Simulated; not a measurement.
# CsMg3 (P1): convergence with smearing width

Aim: find how far smearing width must go before the results for CsMg3 settle, at r2SCAN. This setting moves, with any that are tied to it; all else stays.

Program: an electronic-structure code. These are calculated values, not measurements. Logs are shortened: lines on timing, memory, paths and dates and some standing lists are left out, and cuts for length are marked.

## 1. The cell of the first run

The typed cell holds 4 atoms: a = 3.753 Å, b = 4.901 Å, c = 8.435 Å, α = 90.00°, β = 90.00°, γ = 90.00°.

The cell comes from a database or a generator and needn't be the stable form of this composition.

The cell isn't the ideal one: atoms moved at random, drawn with an rms of 0.05 Å.

## 2. With smearing width 0.3 eV

File input.yaml:

```yaml
crystal:
  lattice:
    - [3.752604, 0.0, 0.0]
    - [0.0, 4.900757, 0.0]
    - [0.0, 0.0, 8.434517]
  atoms:
    - { symbol: Cs, position: [0.493608, 0.005766, 0.136416] }
    - { symbol: Mg, position: [0.502582, 0.499064, 0.746135] }
    - { symbol: Mg, position: [0.002785, 0.496778, 0.450573] }
    - { symbol: Mg, position: [0.005848, 0.00411, 0.662978] }
hamiltonian:
  xc: r2scan
  pseudopotentials: { kind: paw }
kpoints:
  mp_grid: { grid: [5, 4, 3] }
scf:
  occupations: { method: fermi_dirac, width: 0.3 }
output:
  forces: true
  stress: true
  eigenvalues: true
```

Potentials or basis: built-in PAW.

Launch:

```
> dft run input.yaml --threads 2 --pin off --max-ram 5632MiB --backend cpu --events-out ev --progress --plain --runs-dir out
```

The program printed:

```text
Warning: RAYON_NUM_THREADS=2 ignored (pool sized by the plan → 2); use --threads N
band count auto-derived: 28 (N_el = 39.0; filled up to band 20; 24 by the electrons, moments and atoms)
Engine: dft, aarch64-unknown-linux-gnu
Pseudopotentials: kind: paw
Pseudopotential: Cs, paw, valence charge 9, recommended cutoff 500 eV (meta_gga), Cs.paw
Pseudopotential: Mg, paw, valence charge 10, recommended cutoff 500 eV (meta_gga), Mg.paw
Functional definition: r2SCAN
  parameter k0 = 0.174
  parameter k1 = 0.065
  parameter a1 = 4.9479
  exchange = r2scan_x(k0 = k0, k1 = k1, a1 = a1)
  correlation = r2scan_c
Crystal: 4 atoms, lattice volume = 155.116 Å³
Basis set: ecut = 500 eV, 3931 PW (Γ), exchange–correlation on 120×144×256 points (64 copies of the dense FFT grid, shifted against one another)
Bands: 28, of which v1, the nominal top of the filled ones, is band 20 counted from 1 (19 counted from 0)
Symmetry: 1 space group operations
Space group: P1 (ITA 1), of the structure as read, at distance tolerance 5.4e-5 Å
k-points: 31 of 60 (time reversal used)
Non-local potential: Cs, projectors of the file, l = 0: 3, l = 1: 2, l = 2: 2, l = 3: 2
Non-local potential: Mg, projectors of the file, l = 0: 3, l = 1: 2, l = 2: 1
PAW form: soft (Blöchl's): semilocal exchange-correlation on the pseudo side does not see the compensation charge
PAW frozen core: Cs, regenerated for the run's functional (the file was generated under x = pbe(κ = 0.804, μ = 0.2195149727645171), c = pbe(β = 0.06672455060314922))
PAW frozen core: Mg, regenerated for the run's functional (the file was generated under x = pbe(κ = 0.804, μ = 0.2195149727645171), c = pbe(β = 0.06672455060314922))
PAW one-centre angular grid: Cs, 302 points (default); XC on 160 Gauss nodes
PAW one-centre angular grid: Mg, 302 points (default); XC on 224 Gauss nodes
Initial density: superposition of atomic densities (neutral atoms: chi_scale 0, normalization atom), corrected by the library's trained network
Initial wavefunctions: pseudopotential atomic-orbital guess
Functional: x = r2scan, c = r2scan; τ floored in thin density (d = 2e-4 eV/Å³)
SCF iter   1: F=—  HF=-11464.438019 eV  |F-HF|=—  |Δ(HF+E_count)|=         —  Δρ=5.54e-3  dr2=9.51e-2  dr2_τ=8.43e-4  ethr=1.77e-3  ⟨swp⟩=7.5  Hψ=4253  notcnv=0
preconditioner: auto → Kerker (q_TF=auto, 2.168 Å⁻¹)  [metal: Δε(μ)=0.063 eV  Ē_g=5.327 eV  σ=0.300 eV  W_gap=0.05  n_scr=24 (ndim 8)  ℏωp=7.9 eV  f_vac=0.001  D(μ)=2.02/eV (n_scr^D=10)]
SCF iter   2: F=—  HF=-11464.442930 eV  |F-HF|=—  |Δ(HF+E_count)|=   4.91e-3  Δρ=2.60e-3  dr2=4.64e-2  dr2_τ=1.87e-4  ethr=2.44e-4  ⟨swp⟩=2.1  Hψ=1737  notcnv=0
SCF iter   3: F=—  HF=-11464.437425 eV  |F-HF|=—  |Δ(HF+E_count)|=   5.51e-3  Δρ=8.12e-4  dr2=1.09e-2  dr2_τ=2.50e-5  ethr=1.19e-4  ⟨swp⟩=1.0  Hψ=869  notcnv=0
SCF iter   4: F=—  HF=-11464.435962 eV  |F-HF|=—  |Δ(HF+E_count)|=   1.46e-3  Δρ=3.45e-4  dr2=5.75e-4  dr2_τ=4.41e-6  ethr=2.80e-5  ⟨swp⟩=1.9  Hψ=912  notcnv=0
SCF iter   5: F=—  HF=-11464.435935 eV  |F-HF|=—  |Δ(HF+E_count)|=   2.69e-5  Δρ=1.09e-4  dr2=5.14e-5  dr2_τ=2.25e-7  ethr=1.47e-6  ⟨swp⟩=2.0  Hψ=1075  notcnv=0
SCF iter   6: F=—  HF=-11464.435941 eV  |F-HF|=—  |Δ(HF+E_count)|=   5.22e-6  Δρ=2.65e-5  dr2=1.91e-6  dr2_τ=9.13e-8  ethr=1.32e-7  ⟨swp⟩=2.0  Hψ=1103  notcnv=0
SCF iter   7: F=—  HF=-11464.435942 eV  |F-HF|=—  |Δ(HF+E_count)|=   1.14e-6  Δρ=9.57e-6  dr2=3.89e-7  dr2_τ=1.78e-9  ethr=4.91e-9  ⟨swp⟩=2.0  Hψ=1172  notcnv=0
SCF iter   8: F=-11464.435942 eV  HF=-11464.435942 eV  |F-HF|=2.42e-9  |Δ(HF+E_count)|=   8.94e-8  Δρ=4.06e-6  dr2=7.29e-8  dr2_τ=4.80e-10  ethr=2.56e-10  ⟨swp⟩=7.1  Hψ=3692  notcnv=0
SCF 1 converged in 8 iterations: F = -11464.435942 eV  dr2 = 7.29e-8
SCF converged after 8 iterations
Free energy (F): -11464.435942 eV
Harris-Foulkes:  -11464.435942 eV  (|F-HF|=2.42e-9)
Internal energy: -11463.803199 eV  (E = F + TS)
E sigma→0 (E₀):  -11464.119570 eV
Entropy (-TS):   -0.632743 eV (-158.186 meV/atom)
Fermi energy:    4.196517 eV
--- Per-component energies (eV) ---
  E_band       = -1235.355684
  E_kinetic    = 362.962218
  E_local      = -6180.718604  (includes V_loc(G=0)·N_el)
  E_nonlocal   = 317.999957
  E_hartree    = 2325.475547
  E_xc         = -238.937113
  E_vxc        = -248.858442  (∫ρ·V_xc dr)
  E_paw        = -5983.012657  (= ΣΔE_a)
  E_vpaw       = -151.809098  (= ΣTr[D̂ρ^β])
  E_aug_tail   = -0.000004  (compensation charges beyond the density's cutoff)
  E_vtau       = 14.107287  (kinetic-family band-sum trace: ∫τ·v_τ [+ j·A + Jᵃ·Aᵃ] dr)
  E_ewald      = -2067.543797
  E_core_change = -0.028745  (= ΣΔE_core)
  E_smearing   = -0.632743  (= −TS)
  E_closure    = -0.000000  (closes the sum)
  Σ components = -11464.435942   (vs F -11464.435942, Δ=0.00e0)
--- Forces (eV/Å), atoms counted from 1 ---
  atom   1  Cs     0.01044228    -0.03201042     0.00662713
  atom   2  Mg     0.01706738     0.05287243    -0.08682249
  atom   3  Mg    -0.01200094     0.08185416     0.00437601
  atom   4  Mg    -0.01549603    -0.10271612     0.07580749
  max |Σ_I F_I| component: 1.27e-5 eV/Å
--- Stress (GPa, compression-positive) ---
       -1.054922       0.000586      -0.025946
        0.000586       0.836509      -0.033341
       -0.025946      -0.033341       0.396676
  P = ⅓ Tr σ = 0.0594 GPa (0.594 kbar)
--- Band table (eV; the first three rows and the last of 31) ---
  k-point 0: bands = ["-75.0426", "-74.9731", "-74.9710", "-40.1633", "-40.1343", "-40.1244", "-40.0847", "-40.0771", "-40.0721", "-40.0686", "-40.0663", "-40.0505", "-19.9412", "-6.3982", "-6.3177", "-5.6871", "-1.6022", "1.8312", "3.1365", "4.3892", "5.3882", "6.4167", "6.5415", "7.2701", "7.6811", "8.8256", "9.6208", "10.1545"]
  k-point 1: bands = ["-75.0426", "-74.9731", "-74.9710", "-40.1633", "-40.1343", "-40.1244", "-40.0847", "-40.0771", "-40.0721", "-40.0686", "-40.0663", "-40.0505", "-19.9412", "-6.4032", "-6.3177", "-5.6871", "-1.4968", "1.2521", "4.0734", "4.3032", "5.5574", "5.8863", "6.3357", "7.0904", "8.7014", "8.7419", "8.9028", "9.5086"]
  k-point 2: bands = ["-75.0426", "-74.9728", "-74.9713", "-40.1634", "-40.1337", "-40.1241", "-40.0863", "-40.0766", "-40.0706", "-40.0685", "-40.0666", "-40.0516", "-19.9360", "-6.4439", "-6.3762", "-5.6808", "-1.1848", "1.9322", "2.2746", "3.7407", "4.9636", "6.3272", "7.1895", "8.4761", "8.9405", "9.1235", "9.2612", "9.9110"]
  k-point 30: bands = ["-75.0425", "-74.9727", "-74.9712", "-40.1630", "-40.1334", "-40.1273", "-40.0861", "-40.0762", "-40.0707", "-40.0703", "-40.0685", "-40.0516", "-19.7612", "-7.1402", "-6.2166", "-6.1458", "0.6140", "2.8108", "3.3358", "3.8403", "5.0481", "5.4387", "5.8808", "6.6476", "7.2320", "7.7308", "8.3520", "9.0874"]
```

Run time: 14 s. Hardware: 2 threads of Arm Neoverse V2, shared host; peak memory 0.64 GiB.

What came out:

```
Free energy            : -11464.4359 eV
Pressure               : 0.1 GPa
Largest force          : 0.129 eV/Å
Band gap on the k mesh : none (metal or under the smearing width)
```

## 3. With smearing width 0.2 eV

input.yaml, as its differences from that of step 2:

```diff
@@ -16,3 +16,3 @@
 scf:
-  occupations: { method: fermi_dirac, width: 0.3 }
+  occupations: { method: fermi_dirac, width: 0.2 }
 output:
```

Potentials or basis: built-in PAW.

Launch:

```
> dft run input.yaml --threads 2 --pin off --max-ram 5632MiB --backend cpu --events-out ev --progress --plain --runs-dir out
```

Wall time 13 s (2 threads of Arm Neoverse V2, shared host); peak memory 0.64 GiB.

Results:

```yaml
Free_energy: -11464.2619 eV
Pressure: 0.0 GPa
Largest_force: 0.127 eV/Å
Band_gap_on_the_k_mesh: none (metal or under the smearing width)
```

## 4. With smearing width 0.15 eV

input.yaml, as its differences from that of step 3:

```diff
@@ -16,3 +16,3 @@
 scf:
-  occupations: { method: fermi_dirac, width: 0.2 }
+  occupations: { method: fermi_dirac, width: 0.15 }
 output:
```

Launch:

```
> dft run input.yaml --threads 2 --pin off --max-ram 5632MiB --backend cpu --events-out ev --progress --plain --runs-dir out
```

Wall time 13 s (2 threads of Arm Neoverse V2, shared host); peak memory 0.64 GiB.

What came out:

| Item | Value |
| --- | --- |
| Free energy | -11464.2028 eV |
| Pressure | 0.0 GPa |
| Largest force | 0.139 eV/Å |
| Band gap on the k mesh | none (metal or under the smearing width) |

## 5. With smearing width 0.1 eV

input.yaml, as its differences from that of step 4:

```diff
@@ -16,3 +16,3 @@
 scf:
-  occupations: { method: fermi_dirac, width: 0.15 }
+  occupations: { method: fermi_dirac, width: 0.1 }
 output:
```

Launch:

```
> dft run input.yaml --threads 2 --pin off --max-ram 5632MiB --backend cpu --events-out ev --progress --plain --runs-dir out
```

Run time: 12 s. Hardware: 2 threads of Arm Neoverse V2, shared host; peak memory 0.64 GiB.

Results:

```yaml
Free_energy: -11464.1620 eV
Pressure: 0.0 GPa
Largest_force: 0.145 eV/Å
Band_gap_on_the_k_mesh: none (metal or under the smearing width)
```

## 6. With smearing width 0.05 eV

input.yaml, as its differences from that of step 5:

```diff
@@ -16,3 +16,3 @@
 scf:
-  occupations: { method: fermi_dirac, width: 0.1 }
+  occupations: { method: fermi_dirac, width: 0.05 }
 output:
```

Potentials or basis: built-in PAW.

Launch:

```
> dft run input.yaml --threads 2 --pin off --max-ram 5632MiB --backend cpu --events-out ev --progress --plain --runs-dir out
```

Run time: 14 s. Hardware: 2 threads of Arm Neoverse V2, shared host; peak memory 0.63 GiB.

It converged, with:

```yaml
Free_energy: -11464.1380 eV
Pressure: 0.0 GPa
Largest_force: 0.139 eV/Å
Band_gap_on_the_k_mesh: none (metal or under the smearing width)
```

## 7. With smearing width 0.025 eV

input.yaml, as its differences from that of step 6:

```diff
@@ -16,3 +16,3 @@
 scf:
-  occupations: { method: fermi_dirac, width: 0.05 }
+  occupations: { method: fermi_dirac, width: 0.025 }
 output:
```

Launch:

```
> dft run input.yaml --threads 2 --pin off --max-ram 5632MiB --backend cpu --events-out ev --progress --plain --runs-dir out
```

It took 14 s on 2 threads of Arm Neoverse V2, shared host; peak memory 0.63 GiB.

It converged, with:

* Free energy: -11464.1317 eV
* Pressure: 0.0 GPa
* Largest force: 0.135 eV/Å
* Band gap on the k mesh: none (metal or under the smearing width)

## 8. With smearing width 0.01 eV

input.yaml, as its differences from that of step 7:

```diff
@@ -16,3 +16,3 @@
 scf:
-  occupations: { method: fermi_dirac, width: 0.025 }
+  occupations: { method: fermi_dirac, width: 0.01 }
 output:
```

Launch:

```
> dft run input.yaml --threads 2 --pin off --max-ram 5632MiB --backend cpu --events-out ev --progress --plain --runs-dir out
```

Wall time 13 s (2 threads of Arm Neoverse V2, shared host); peak memory 0.63 GiB.

Results (log left out):

| Property | Result |
| --- | --- |
| Free energy | -11464.1300 eV |
| Pressure | 0.0 GPa |
| Largest force | 0.136 eV/Å |
| Band gap on the k mesh | none (metal or under the smearing width) |

## 9. With smearing width 0.005 eV

input.yaml, as its differences from that of step 8:

```diff
@@ -16,3 +16,3 @@
 scf:
-  occupations: { method: fermi_dirac, width: 0.01 }
+  occupations: { method: fermi_dirac, width: 0.005 }
 output:
```

Potentials or basis: built-in PAW.

Launch:

```
> dft run input.yaml --threads 2 --pin off --max-ram 5632MiB --backend cpu --events-out ev --progress --plain --runs-dir out
```

Run time: 13 s. Hardware: 2 threads of Arm Neoverse V2, shared host; peak memory 0.63 GiB.

The run converged. Its results:

* Free energy: -11464.1297 eV
* Pressure: 0.0 GPa
* Largest force: 0.136 eV/Å
* Band gap on the k mesh: none (metal or under the smearing width)

## 10. The series at a glance

```tsv
smearing width	energy less the tightest run, at zero smearing (meV/atom)	pressure (GPa)	largest force (eV/Å)	SCF cycles	CPU time (s)	peak memory (GiB)
0.3 eV	2.49	0.06	0.129	8	28	0.64
0.2 eV	1.11	0.00	0.127	8	26	0.64
0.15 eV	0.35	-0.02	0.139	8	25	0.64
0.1 eV	-0.12	-0.04	0.145	8	25	0.64
0.05 eV	-0.05	-0.05	0.139	9	28	0.63
0.025 eV	-0.02	-0.04	0.135	9	28	0.63
0.01 eV	-0.03	-0.05	0.136	8	25	0.63
0.005 eV	0.00	-0.05	0.136	8	25	0.63
```

Against the tightest run, the energy stays within 1 meV/atom from 0.15 eV on; the pressure stays within 0.1 GPa from 0.2 eV on; the largest force stays within 0.005 eV/Å from 0.05 eV on. Narrower smearing needs a denser k mesh, so at a fixed mesh the narrowest width isn't the most accurate. The tightest run that finished is the yardstick and may itself not be fully converged.

Caveats: the PAW data sets come from PBE, with cores solved anew for the run's functional, which leaves a small shift of forces and pressure.
